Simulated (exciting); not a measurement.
# YbSi2 (P6/mmm) in exciting: reference runs

Aim: a first look at YbSi2 with PBEsol, on the cell as given.

Program: exciting sodium. These are calculated values, not measurements. Logs are shortened: lines on timing, memory, paths and dates and some standing lists are left out, and cuts for length are marked.

## (1) The structure

The structure is hexagonal, space group P6/mmm (No. 191). The conventional cell has a = 3.771 Å, b = 3.771 Å, c = 4.098 Å, α = 90.00°, β = 90.00°, γ = 120.00°. Yb (site symmetry 6/mmm) is surrounded by 12 Si at 2.99 Å. Si (site symmetry -6m2) is surrounded by 3 Si at 2.18 Å.

## (2) Single point, PBEsol, collinear spin, ferromagnetic start

input.xml

```xml
<input>
  <title>YbSi2</title>
  <structure speciespath="./" tshift="false">
    <crystal scale="1">
      <basevect>0.000000000000 7.126157215964 0.000000000000</basevect>
      <basevect>-6.171433180441 -3.563078607982 0.000000000000</basevect>
      <basevect>0.000000000000 0.000000000000 7.744097658716</basevect>
    </crystal>
    <species speciesfile="Yb.xml" rmt="2.3">
      <atom coord="0.000000000000 0.000000000000 0.000000000000" bfcmt="0 0 -8"/>
    </species>
    <species speciesfile="Si.xml" rmt="1.96">
      <atom coord="0.666666666700 0.333333333300 0.500000000000" bfcmt="0 0 0"/>
      <atom coord="0.333333333300 0.666666666700 0.500000000000" bfcmt="0 0 0"/>
    </species>
  </structure>
  <groundstate do="fromscratch" ngridk="8 8 7" rgkmax="8.1" gmaxvr="14" lmaxapw="10" lmaxmat="10" lmaxvr="8" xctype="GGA_PBE_SOL" stype="Fermi Dirac" swidth="0.00183747" nempty="30" ValenceRelativity="iora*" epsengy="1e-05" epspot="1e-05" maxscl="90" tforce="true" outputlevel="normal">
    <spin reducebf="0.5"/>
  </groundstate>
</input>
```

Potentials or basis: all-electron LAPW+lo, shipped species files, valence relativity iora*.

On the command line:

```
$ OMP_NUM_THREADS=1 exciting_smp
```

INFO.OUT:

```text
================================================================================
EXCITING SODIUM started
[... 10 lines left out ...]

 Lattice vectors (cartesian) :
      0.0000000000      7.1261572160      0.0000000000
     -6.1714331804     -3.5630786080      0.0000000000
      0.0000000000      0.0000000000      7.7440976587

 Reciprocal lattice vectors (cartesian) :
     -0.5090539850      0.8817073658      0.0000000000
     -1.0181079700      0.0000000000      0.0000000000
      0.0000000000     -0.0000000000      0.8113515072

 Unit cell volume                           :     340.5745972356
 Brillouin zone volume                      :       0.7283285819

 Species :    1 (Yb)
     parameters loaded from                 :    Yb.xml
     name                                   :    ytterbium
     nuclear charge                         :     -70.00000000
     electronic charge                      :      70.00000000
     atomic mass                            :  315432.62340000
     muffin-tin radius                      :       2.30000000
     # of radial points in muffin-tin       :     450

     atomic positions (lattice) :
       1 :   0.00000000  0.00000000  0.00000000

     magnetic fields (cartesian) :
       1 :   0.00000000  0.00000000 -8.00000000

 Species :    2 (Si)
     parameters loaded from                 :    Si.xml
     name                                   :    silicon
     nuclear charge                         :     -14.00000000
     electronic charge                      :      14.00000000
     atomic mass                            :   51196.73454000
     muffin-tin radius                      :       1.96000000
     # of radial points in muffin-tin       :     300

     atomic positions (lattice) :
       1 :   0.66666667  0.33333333  0.50000000
       2 :   0.33333333  0.66666667  0.50000000

     magnetic fields (cartesian) :
       1 :   0.00000000  0.00000000  0.00000000
       2 :   0.00000000  0.00000000  0.00000000

 Total number of atoms per unit cell        :       3

 Spin treatment                             :    spin-polarised
 Global magnetic field (cartesian) :        0.00000000   0.00000000   0.00000000
 collinear magnetisation in z-direction

 Number of Bravais lattice symmetries       :      24
 Number of crystal symmetries               :      24

 k-point grid                               :       8    8    7
 Total number of k-points                   :      40
 k-point set is reduced with crystal symmetries

 R^MT_min * |G+k|_max (rgkmax)              :       8.10000000
 Species with R^MT_min                      :       2 (Si)
 Maximum |G+k| for APW functions            :       4.13265306
 Maximum |G| for potential and density      :      14.00000000

 G-vector grid sizes                        :      32    32    36
 Total number of G-vectors                  :   15839

 Maximum angular momentum used for
     APW functions                          :      10
     computing H and O matrix elements      :      10
     potential and density                  :       8
     inner part of muffin-tin               :       2

 Total nuclear charge                       :     -98.00000000
 Total electronic charge                    :      98.00000000
 Total core charge                          :      66.00000000
 Total valence charge                       :      32.00000000

 Number of empty states                     :      30
 Total number of valence states             :      94

 Maximum Hamiltonian size                   :     446
 Maximum number of plane-waves              :     418
 Total number of local-orbitals             :      28

 Exchange-correlation type                  :      22
     PBEsol, Phys. Rev. Lett. 100, 136406 (2008)
     Generalised gradient approximation (GGA)

[... 20 lines left out ...]
+ SCF iteration number :    1                                                  +
++++++++++++++++++++++++++++++++++++++++++++++++++++++++++++++++++++++++++++++++
 Total energy                               :    -14234.85337739
 _______________________________________________________________
 Fermi energy                               :         0.50775937
 Kinetic energy                             :     16452.19849162
 Coulomb energy                             :    -30365.99440376
 Exchange energy                            :      -315.23537077
 Correlation energy                         :        -5.82209448
 No external B-field energy in total energy
[... 739 lines left out ...]
 RMS change in effective potential (target) :  0.578243E-08  ( 0.100000E-04)
 Absolute change in total energy   (target) :  0.680683E-05  ( 0.100000E-04)
 Charge distance                   (target) :  0.209659E-08  ( 0.100000E-04)
 Abs. change in max-nonIBS-force   (target) :   0.00000      ( 0.500000E-04)

++++++++++++++++++++++++++++++++++++++++++++++++++++++++++++++++++++++++++++++++
| Convergency criteria checked for the last 2 iterations                       +
| Convergence targets achieved. Performing final SCF iteration                 +
++++++++++++++++++++++++++++++++++++++++++++++++++++++++++++++++++++++++++++++++
 Total energy                               :    -14650.63155738
 _______________________________________________________________
 Fermi energy                               :         0.36899362
 Kinetic energy                             :     16213.23464331
 Coulomb energy                             :    -30532.75593137
 Exchange energy                            :      -325.13367697
 Correlation energy                         :        -5.97659235
 No external B-field energy in total energy

 DOS at Fermi energy (states/Ha/cell)       :        30.95454204
[... 13 lines left out ...]
 Moments :
     interstitial                           :        -0.00000019
     moment in muffin-tin spheres :
                  atom     1    Yb          :         0.00000130
                  atom     2    Si          :        -0.00000008
                  atom     3    Si          :        -0.00000008
     total moment in muffin-tins            :         0.00000114
     total moment                           :         0.00000095

++++++++++++++++++++++++++++++++++++++++++++++++++++++++++++++++++++++++++++++++
+ Self-consistent loop stopped                                                 +
++++++++++++++++++++++++++++++++++++++++++++++++++++++++++++++++++++++++++++++++
 STATE.OUT is written

--------------------------------------------------------------------------------
- Writing atomic positions and forces                                          -
--------------------------------------------------------------------------------

 Atomic positions (lattice) :
 atom     1  Yb  :     0.00000000    0.00000000    0.00000000
 atom     2  Si  :     0.66666667    0.33333333    0.50000000
 atom     3  Si  :     0.33333333    0.66666667    0.50000000

 Total atomic forces including IBS (cartesian) :
 atom     1  Yb  :    -0.00000000   -0.00000000    0.00000000
 atom     2  Si  :     0.00000000    0.00000000    0.00000000
 atom     3  Si  :    -0.00000000   -0.00000000    0.00000000

 Atomic force components including IBS (cartesian) :
 atom     1  Yb  :     0.00000000    0.00000000   -0.00000000   HF force
                 :     0.00000000    0.00000000    0.00000000   core correction
                 :     0.00000000   -0.00000000    0.00000000   IBS correction
 atom     2  Si  :     0.00000000    0.00000000    0.00000000   HF force
                 :    -0.00000000   -0.00000000   -0.00000000   core correction
                 :    -0.00000000   -0.00000000    0.00000000   IBS correction
 atom     3  Si  :    -0.00000000   -0.00000000    0.00000000   HF force
                 :     0.00000000   -0.00000000   -0.00000000   core correction
                 :     0.00000000    0.00000000    0.00000000   IBS correction

********************************************************************************
[... 7 lines left out ...]
| EXCITING SODIUM stopped                                                      =
================================================================================
```

LINENGY.OUT:

```text
Species :    1 (Yb), atom :    1
 APW functions :
  l =  0, order =  1 :    1.005000000
  l =  1, order =  1 :  -0.4587500000
  l =  2, order =  1 :   0.4775000000
  l =  3, order =  1 :   0.3487500000
  l =  4, order =  1 :   0.1500000000
  l =  4, order =  2 :   0.1500000000
[... 10 lines left out ...]
  l = 10, order =  1 :   0.1500000000
  l = 10, order =  2 :   0.1500000000
 local-orbital functions :
[... 42 lines left out ...]

Species :    2 (Si), atom :    2
 APW functions :
  l =  0, order =  1 :   0.1500000000
  l =  1, order =  1 :   0.4525000000
  l =  2, order =  1 :   0.1500000000
  l =  2, order =  2 :   0.1500000000
  l =  3, order =  1 :   0.1500000000
  l =  3, order =  2 :   0.1500000000
[... 12 lines left out ...]
  l = 10, order =  1 :   0.1500000000
  l = 10, order =  2 :   0.1500000000
 local-orbital functions :
  l.o. =  1, l =  0, order =  1 :   0.1500000000
  l.o. =  1, l =  0, order =  2 :   0.1500000000
  l.o. =  2, l =  1, order =  1 :   0.4525000000
  l.o. =  2, l =  1, order =  2 :   0.4525000000
```

Run time: 3.8 min. Hardware: 1 thread of AMD EPYC 7R43 (Zen 3), shared host; peak memory 0.22 GiB.

What came out:

```
Free energy                                       : -398664.0032 eV
Band gap on the k mesh                            : none (metal or under the smearing width)
Net moment                                        : 0.00 μB per cell
All electrons inside the program's atomic spheres : Yb 67.54; Si 11.81 (radii Yb 2.3, Si 1.96 bohr)
```

Caveat: the log's total energy holds no entropy term; the free energy is that total less TS from the occupations; spin-orbit coupling is left out, which moves the levels of the heavy elements; without U or exact exchange the f levels are misplaced, which can close gaps and shift moments and volumes. The state reached can hang on the start; a lower one may exist.
